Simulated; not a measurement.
**AlGaAs₂: pressure coefficient of the gap from its deformation potential**

Level of theory: DFT PBEsol, scalar-relativistic, plane waves, PAW. Cutoff 420 eV, mesh 12×12×12 in the first runs.

The relaxed cell is R3m with a = 4.009 Å, c = 19.633 Å. An equation of state gives B0 = 70.6 GPa at V0 = 22.762 Å³/atom, and gaps on the k mesh of 0.994 eV at 22.084 Å³/atom, 0.817 eV at 22.767 Å³/atom, 0.642 eV at 23.450 Å³/atom.

Q: Predict dE_g/dP at zero pressure, and compare with cells relaxed under pressure.

A: A parabola in ln V through the three points has the slope a = dE_g/d ln V = -5.86 eV at V0. Since dP = −B d ln V, dE_g/dP = −a/B = 83.0 meV/GPa. Separate runs under pressure gave gaps (over the zone) of 0.541 eV at -2.99 GPa, 0.817 eV at -0.02 GPa, 1.040 eV at 2.94 GPa, a slope of 84.0 meV/GPa at zero. The two routes agree within 1.0 meV/GPa. Compression widens this gap. Pressure coefficients of semilocal functionals are as a rule better than their gaps.

Timing: 20 of the runs behind this (inputs of 4 atoms) needed 50 s to 7.1 min of wall time each (median 90 s), on 1 to 2 threads of various Intel Xeon processors. The hosts were shared with other jobs. The program was a development build.
